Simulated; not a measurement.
These are results of DFT PBE, scalar-relativistic, plane waves, PAW, not measurements. Cutoff 420 eV, Γ-centred meshes of about 0.25 Å⁻¹ or finer for metals and 0.3 Å⁻¹ for insulators (2π included), Gaussian smearing. No spin polarisation. Cell and atoms relax within the symmetry of the start, first on a coarse mesh.

One candidate of a structure search for NaAg2 was built on the sites of a database cell of TiSe2 (P-3m1), with a guessed size:

```
CELL_PARAMETERS angstrom
3.38983 0.00000 0.00000
-1.69491 2.93568 0.00000
0.00000 0.00000 6.05004
ATOMIC_POSITIONS crystal
Na 0.00000 0.00000 0.00000
Ag 0.33333 0.66667 0.23993
Ag 0.66667 0.33333 0.76007
```

Question: What does it relax into?

Answer: It goes from P-3m1 at 20.1 Å³/atom to P-3m1 at 19.9 Å³/atom. Conventional cell: a = 3.042 Å, c = 7.459 Å. Na is surrounded by 6 Na at 3.04 Å and 6 Ag at 3.10 Å; Ag has 9 Ag at 2.93–3.04 Å and 3 Na at 3.10 Å.

```cif
data_structure
_symmetry_space_group_name_H-M 'P-3m1'
_symmetry_Int_Tables_number 164
_cell_length_a 3.0420
_cell_length_b 3.0420
_cell_length_c 7.4593
_cell_angle_alpha 90.000
_cell_angle_beta 90.000
_cell_angle_gamma 120.000
_cell_volume 59.78
loop_
_atom_site_label
_atom_site_type_symbol
_atom_site_symmetry_multiplicity
_atom_site_Wyckoff_symbol
_atom_site_fract_x
_atom_site_fract_y
_atom_site_fract_z
_atom_site_occupancy
Na1 Na 1 a 0.00000 0.00000 0.00000 1
Ag1 Ag 2 d 0.33333 0.66667 0.34303 1
```

Question: Compare it with the best structure found for NaAg2 at this level.

Answer: It lies 148 meV/atom above the lowest cell, into which a cell as deposited in COD also relaxes. That cell is of the cubic Laves (C15) type. Space group Fd-3m (No. 227), cubic, a = 8.021 Å. Na has 12 Ag at 3.33 Å and 4 Na at 3.47 Å; Ag is surrounded by 6 Ag at 2.84 Å and 6 Na at 3.33 Å. Counting all near atoms (those within 1.25 times the shortest distance at each site; a plus sign parts nearer from farther groups), the guess's end has Na 12, Ag 12 and the lowest cell has Na 16, Ag 6+6. The lowest cell has 21.5 Å³/atom and no gap on its mesh; the guess's end has none either.

The guess's end is held by its symmetry and can be a saddle point. Forms with larger cells weren't tried and may lie lower. Some candidate types were left out of the draw beforehand, so a known form may be missing.

Cost: 5 of the runs behind this (PBE cell relaxation; inputs of 3 to 6 atoms) took 45 to 86 s of wall time each (median 79 s), on one thread of Arm Neoverse N1. Launch command: `dft run input.yaml --threads 1 --pin off --max-ram 2560MiB --backend cpu --events-out ev --progress --plain --runs-dir out`. The hosts were shared with other jobs. The program was a development build.
